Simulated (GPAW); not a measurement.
# AlAs (F-43m) in GPAW: settings compared

The runs below take AlAs through dielectric tensor, equation of state, band structure, with PBE, LDA.

Everything below comes from runs of GPAW 26.7.0. Logs are shortened: lines on timing, memory, paths and dates and some standing lists are left out, and cuts for length are marked. The log counts tension as positive stress, the text compression.

**The experiment to reproduce.**

A printed reference work, textbook reports, for a bulk crystal of AlAs: high-frequency dielectric constant 8.16.

The results are compared with them further down.

## Step 1: The structure

The structure is cubic, space group F-43m (No. 216). Conventional cell: a = 5.661 Å, b = 5.661 Å, c = 5.661 Å, α = 90.00°, β = 90.00°, γ = 90.00°. Around As (site symmetry -43m) lie 4 Al at 2.45 Å. Al (site symmetry -43m) has 4 As at 2.45 Å as nearest neighbours.

## Step 2: Dielectric tensor, PBE

File run.py:

```python
import numpy as np
from ase import Atoms
from ase.dft.bandgap import bandgap
from ase.io import write
from gpaw import GPAW, PW
from gpaw.response.df import DielectricFunction

atoms = Atoms(['As', 'Al'],
              cell=[[0.0, 2.8304, 2.8304],
                    [2.8304, 0.0, 2.8304],
                    [2.8304, 2.8304, 0.0]],
              scaled_positions=[[0.75, 0.75, 0.75],
                                [0.0, 0.0, 0.0]],
              pbc=True)

calc = GPAW(mode=PW(400),
            xc='PBE',
            kpts={'size': (7, 7, 7), 'gamma': True},
            occupations={'name': 'fermi-dirac', 'width': 0.001},
            nbands=11,
            convergence={'density': 1e-06},
            maxiter=150,
            txt='gpaw.txt')
atoms.calc = calc
energy = atoms.get_potential_energy()
calc.write('gs.gpw')
write('result.traj', atoms)
print(f'Energy: {energy:.6f} eV')
print('Fermi level:', round(calc.get_fermi_level(), 4), 'eV')
print(f'Gap: {bandgap(calc)[0]:.4f} eV, direct: {bandgap(calc, direct=True)[0]:.4f} eV')

for size in [(20, 20, 20)]:
    name = 'x'.join(str(n) for n in size)
    dense = calc.fixed_density(kpts={'size': size, 'gamma': True},
                               nbands=30, convergence={'bands': 24, 'eigenstates': 1e-7},
                               update_fermi_level=True, txt=f'dense-{name}.txt')
    dense.write(f'{name}.gpw', mode='all')
    df = DielectricFunction(f'{name}.gpw', frequencies=np.array([0.0]), hilbert=False, eta=0.001,
                            ecut=80, nbands=24, intraband=False, txt=f'df-{name}.txt')
    for xc in ['RPA']:
        for direction in ['x', 'y', 'z', [0, 1, 1], [1, 0, 1], [1, 1, 0]]:
            e0, e = df.get_macroscopic_dielectric_constant(xc=xc, direction=direction)
            print(f'{name} {xc} {direction}: {e0:.4f} without, {e:.4f} with local fields')
```

Potentials or basis: GPAW PAW data sets (gpaw-data 1.2.1), pw.

The run is started by

```sh
> OMP_NUM_THREADS=1 python run.py
```

gpaw.txt:

```text
__  _  _
 | _ |_)|_||  |
 |__||  | ||/\| - 26.7.0

Input parameters:
  mode=PW(ecut=400.0),
  convergence={'density': 1e-06},
  kpts=MonkhorstPack(size=(7, 7, 7), gamma=True),
  maxiter=150,
  nbands=11,
  occupations=Occupations(name='fermi-dirac', width=0.001),
  xc=XC(name='PBE')

Diagonalizing LCAO Hamiltonian
Converting LCAO to pw mode

                    As

       Al

Atoms  # Å, Bohr magnetons
|   | symbol |        x |        y |        z |    initial magnetic moments |
|---|--------|----------|----------|----------|-----------------------------|
| 0 |     As | 4.245600 | 4.245600 | 4.245600 | ( 0.0000,  0.0000,  0.0000) |
| 1 |     Al | 0.000000 | 0.000000 | 0.000000 | ( 0.0000,  0.0000,  0.0000) |

Unit cell  # Å
| periodic |        x |        y |        z |  lengths |    angles |
|----------|----------|----------|----------|----------|-----------|
|      yes | 0.000000 | 2.830400 | 2.830400 | 4.002790 | 60.000000 |
|      yes | 2.830400 | 0.000000 | 2.830400 | 4.002790 | 60.000000 |
|      yes | 2.830400 | 2.830400 | 0.000000 | 4.002790 | 60.000000 |

Number of symmetries: 24
Symmetry operations  # r_c * U_cc + t_c -> r_c
|    | kind |            matrix            |
|----|------|------------------------------|
|  0 |  E   |  1, 0, 0,  0, 1, 0,  0, 0, 1 |
|  1 |  σ   |  1, 0, 0,  0, 0, 1,  0, 1, 0 |
|  2 |  σ   |  1, 0,-1,  0, 1,-1,  0, 0,-1 |
|  3 |  C3  |  1, 0,-1,  0, 0,-1,  0, 1,-1 |
|  4 |  C3  |  1,-1, 0,  0,-1, 1,  0,-1, 0 |
|  5 |  σ   |  1,-1, 0,  0,-1, 0,  0,-1, 1 |
|  6 |  σ   |  0, 1, 0,  1, 0, 0,  0, 0, 1 |
|  7 |  C3  |  0, 1, 0,  0, 0, 1,  1, 0, 0 |
|  8 |  C2  |  0, 1,-1,  1, 0,-1,  0, 0,-1 |
|  9 |  S4  |  0, 1,-1,  0, 0,-1,  1, 0,-1 |
| 10 |  C3  |  0, 0, 1,  1, 0, 0,  0, 1, 0 |
| 11 |  σ   |  0, 0, 1,  0, 1, 0,  1, 0, 0 |
| 12 |  S4  |  0, 0,-1,  1, 0,-1,  0, 1,-1 |
| 13 |  C3  |  0, 0,-1,  0, 1,-1,  1, 0,-1 |
| 14 |  S4  |  0,-1, 1,  1,-1, 0,  0,-1, 0 |
| 15 |  C2  |  0,-1, 1,  0,-1, 0,  1,-1, 0 |
| 16 |  C3  |  0,-1, 0,  1,-1, 0,  0,-1, 1 |
| 17 |  S4  |  0,-1, 0,  0,-1, 1,  1,-1, 0 |
| 18 |  S4  | -1, 1, 0, -1, 0, 1, -1, 0, 0 |
| 19 |  C3  | -1, 1, 0, -1, 0, 0, -1, 0, 1 |
| 20 |  C3  | -1, 0, 1, -1, 1, 0, -1, 0, 0 |
| 21 |  S4  | -1, 0, 1, -1, 0, 0, -1, 1, 0 |
| 22 |  σ   | -1, 0, 0, -1, 1, 0, -1, 0, 1 |
| 23 |  C2  | -1, 0, 0, -1, 0, 1, -1, 1, 0 |

BZ-sampling:
  Number of BZ points: 343
  Number of IBZ points: 20

  Monkhorst-Pack size: [7, 7, 7]
  Monkhorst-Pack shift: [0, 0, 0]

K-points  # in reciprocal-cell coordinates
|     |                                coordinates |     weight |
|-----|--------------------------------------------|------------|
|   0 | (  0.00000000,   0.00000000,   0.00000000) | 0.00291545 |
|   1 | (  0.14285714,   0.14285714,   0.00000000) | 0.01749271 |
|   2 | (  0.14285714,   0.14285714,   0.14285714) | 0.02332362 |
|   3 | (  0.28571429,   0.14285714,   0.14285714) | 0.03498542 |
|   4 | (  0.28571429,   0.28571429,   0.00000000) | 0.01749271 |
|   5 | (  0.28571429,   0.28571429,   0.14285714) | 0.06997085 |
|   6 | (  0.28571429,   0.28571429,   0.28571429) | 0.02332362 |
|   7 | (  0.42857143,  -0.28571429,  -0.28571429) | 0.03498542 |
|   8 | (  0.42857143,   0.28571429,  -0.42857143) | 0.13994169 |
|   9 | (  0.42857143,   0.28571429,  -0.28571429) | 0.06997085 |
| ... |                                            |            |
|  19 | (  0.42857143,   0.42857143,   0.42857143) | 0.02332362 |

Plane wave coefficients: 869
Cutoff: 400.0 eV

Spin-components: 1 (collinear spins)
Bands:           11
Projectors:      10
Spin-degeneracy: 2
Datatype:        complex128

Parallelization:
  kpt:    1
  domain: 1
  band:   1

Density:
  Valence electrons: 8.0
  Components: 1
  Grid points: [20 20 20]
  Charge: 0.0  # |e|

Potential:
  Grid points: [20 20 20]

species:
  As:
    name:    Arsenic
    Z:       33.0
    valence: 5
    core:    28
    charge:  0.0  # [|e|]
    compensation charges:
      type: gauss
      rc: 0.33  # [Å]
      lmax: 2
    cutoffs:
      filter: 1.87  # [Å]
      core: 2.96  # [Å]
    projectors
    | kind |    occ | energy [eV] | rcut [Å] |
    |------|--------|-------------|----------|
    |   4s |  2.000 |     -14.487 |    1.058 |
    |   4p |  3.000 |      -5.196 |    1.058 |
    |    s |        |      12.725 |    1.058 |
    |    p |        |      22.016 |    1.058 |
    |    d |        |       0.000 |    1.058 |

    Using partial waves for As as LCAO basis

  Al:
    name:    Aluminium
    Z:       13.0
    valence: 3
    core:    10
    charge:  0.0  # [|e|]
    compensation charges:
      type: gauss
      rc: 0.34  # [Å]
      lmax: 2
    cutoffs:
      filter: 1.91  # [Å]
      core: 2.36  # [Å]
    projectors
    | kind |    occ | energy [eV] | rcut [Å] |
    |------|--------|-------------|----------|
    |   3s |  2.000 |      -7.753 |    1.085 |
    |   3p |  1.000 |      -2.712 |    1.085 |
    |    s |        |      19.459 |    1.085 |
    |    p |        |      24.499 |    1.085 |
    |    d |        |       0.000 |    1.085 |

    Using partial waves for Al as LCAO basis

Reference energy: -68106.396865  # eV

eigensolver:
  PPCG
  Converge bands: occupied
  niter=2

density mixing:
  MSR1-Mixer
  Pratt-step length: 0.05
  Maximum mixing coefficient: 0.75
  Old densities: 10
  SVD Regularization: 0.005
  Good broyden scale: 1.0
  Trust region scale: 1.0
  Backstep threshold: 4.0
  History deletion threshold: 6.0
  Fourier metric: weight=20.0, sigma=0.015

occupation numbers:
  Fermi-Dirac:
    width: 0.0010  # eV

poisson solver:
  ecut: 3200.0  # eV

xc functional:
  name: PBE with 2 nearest neighbor stencil

convergence criteria:
- Maximum integral of absolute [dens]ity change: 1e-06 electrons / valence electron
- Maximum [total energy] change in last 3 cyles: 0.0005 eV / valence electron
- Maximum integral of absolute [eigenst]ate change: 4e-08 eV^2 / valence electron
maximum number of iterations: 150

SCF iterations
|iter     | |      energy | eigst |  dens |
|---------|-|-------------|-------|-------|
|iter:   1| |   -9.473902 | -0.45 |       |
|iter:   2| |   -9.449633 | -2.66 | -0.83 |
|iter:   3| |   -9.346137 | -2.06 | -0.86 |
|iter:   4| |   -9.347230 | -3.50 | -1.46 |
|iter:   5| |   -9.347393c| -4.57 | -2.02 |
|iter:   6| |   -9.347403c| -6.14 | -2.83 |
|iter:   7| |   -9.347404c| -7.71c| -3.76 |
|iter:   8| |   -9.347404c| -8.56c| -4.18 |
|iter:   9| |   -9.347404c| -9.16c| -5.27 |
|iter:  10| |   -9.347404c| -9.47c| -5.72 |
|iter:  11| |   -9.347404c|-10.69c| -6.83c|

Converged in 11 steps
Energy contributions relative to reference atoms: (reference = -68106.396865)

Energy contributions:
  Kinetic:          19.522980
  Coulomb:         -17.295910
  Zero:             -0.015623
  External:          0.000000
  Xc:              -11.558851
  Entropy:          -0.000000
  Spinorbit:         0.000000
  ----------------------------
  Free energy:      -9.347404
  Extrapolated:     -9.347404

dipole moment: (-6.361026, -6.361026, -6.361026)  # |e|*Ang

Fermi level: 5.092
Eigenvalues  # (at kpt = [0.000, 0.000, 0.000])
| band index |      eig [eV] | occ [0-2] |
|------------|---------------|-----------|
|          0 |        -7.550 |     2.000 |
|          1 |         4.311 |     2.000 |
|          2 |         4.311 |     2.000 |
|          3 |         4.311 |     2.000 |
|          4 |         6.375 |     0.000 |
|          5 |         8.603 |     0.000 |
|          6 |         8.603 |     0.000 |
|          7 |         8.603 |     0.000 |
|          8 |        13.223 |     0.000 |
|          9 |        13.347 |     0.000 |
|         10 |        13.347 |     0.000 |

Gap: 1.542 eV
Transition (v -> c):
  (s=0, k=0, n=3, [0.00, 0.00, 0.00]) -> (s=0, k=16, n=4, [0.43, 0.43, 0.00])
Direct/indirect transitions are different
Direct gap: 2.064 eV
Transition at: (s=0, k=0, n=3, [0.00, 0.00, 0.00])
# Writing to gs.gpw (mode='')
```

stdout:

```text
Energy: -9.347404 eV
Fermi level: 5.0917 eV
Gap: 1.5420 eV, direct: 2.0638 eV
20x20x20 RPA x: 9.7884 without, 8.5138 with local fields
20x20x20 RPA y: 9.7884 without, 8.5138 with local fields
20x20x20 RPA z: 9.7884 without, 8.5138 with local fields
20x20x20 RPA [0, 1, 1]: 9.7884 without, 8.5138 with local fields
20x20x20 RPA [1, 0, 1]: 9.7884 without, 8.5138 with local fields
20x20x20 RPA [1, 1, 0]: 9.7884 without, 8.5138 with local fields
```

Wall time 1.7 min (1 thread of Arm Neoverse V1, shared host); peak memory 0.39 GiB.

What came out:

* Free energy: -9.3474 eV
* Band gap on the k mesh: 1.54 eV, indirect (least direct gap 2.06 eV)
* Electronic dielectric tensor (diagonal): 8.51

Electronic dielectric tensor:
```
8.51 0.00 0.00
0.00 8.51 0.00
0.00 0.00 8.51
```

Caveat: the long-wavelength limit can be off by a per cent or two.

## Step 3: Equation of state, LDA

File run.py:

```python
from ase.eos import EquationOfState
from ase.io import Trajectory, read
from ase.units import GPa
from gpaw import GPAW, PW

atoms = read('AlAs.xyz')

traj = Trajectory('eos.traj', 'w')
volumes, energies = [], []
for x in [0.94, 0.96, 0.98, 1.0, 1.02, 1.04, 1.06]:
    a = atoms.copy()
    a.set_cell(atoms.cell * x**(1 / 3), scale_atoms=True)
    calc = GPAW(mode=PW(800),
                xc='LDA',
                kpts={'size': (8, 8, 8), 'gamma': True},
                occupations={'name': 'fermi-dirac', 'width': 0.05},
                setups='hgh',
                nbands=-7,
                convergence={'density': 1e-05, 'energy': 1e-05},
                maxiter=150,
                txt=f'eos-{x:.2f}.txt')
    a.calc = calc
    energies.append(a.get_potential_energy(force_consistent=True))
    volumes.append(a.get_volume())
    p = -a.get_stress()[:3].mean() / GPa
    calc.write(f'eos-{x:.2f}.gpw')
    traj.write(a)
    print(f'{x:.2f} {volumes[-1]:10.4f} A^3 {energies[-1]:14.6f} eV {p:9.3f} GPa', flush=True)

v0, e0, B = EquationOfState(volumes, energies, eos='birchmurnaghan').fit()
print(f'V0 = {v0:.4f} A^3, E0 = {e0:.6f} eV, B0 = {B / GPa:.2f} GPa')
```

File AlAs.xyz:

```xyz
2
Lattice="0.0000000000 2.8304000000 2.8304000000 2.8304000000 0.0000000000 2.8304000000 2.8304000000 2.8304000000 0.0000000000" Properties=species:S:1:pos:R:3 pbc="T T T"
As     4.2456000000      4.2456000000      4.2456000000
Al     0.0000000000      0.0000000000      0.0000000000
```

Potentials or basis: HGH pseudopotentials, pw.

The run is started by

```sh
> OMP_NUM_THREADS=1 python run.py
```

It took 76 s on 1 thread of Intel Xeon Platinum 8375C at 2.90GHz (Ice Lake), shared host; peak memory 0.23 GiB.

It converged, with:

| Item | Value |
| --- | --- |
| Equilibrium volume | 22.08 Å³/atom |
| Bulk modulus | 75 GPa |
| Pressure derivative of the bulk modulus | 4.2 |

Energy against volume, from the lowest point:
```tsv
volume (Å³/atom)	energy (meV/atom)
21.314	6.41
21.768	0.85
22.221	0.00
22.675	3.37
23.128	10.54
23.582	21.14
24.035	34.79
```

Caveat: HGH potentials are hard and often keep d shells in the core, so these values are rough. LDA usually gives volumes a few per cent too small.

(Part 1 of 3 ends here.)
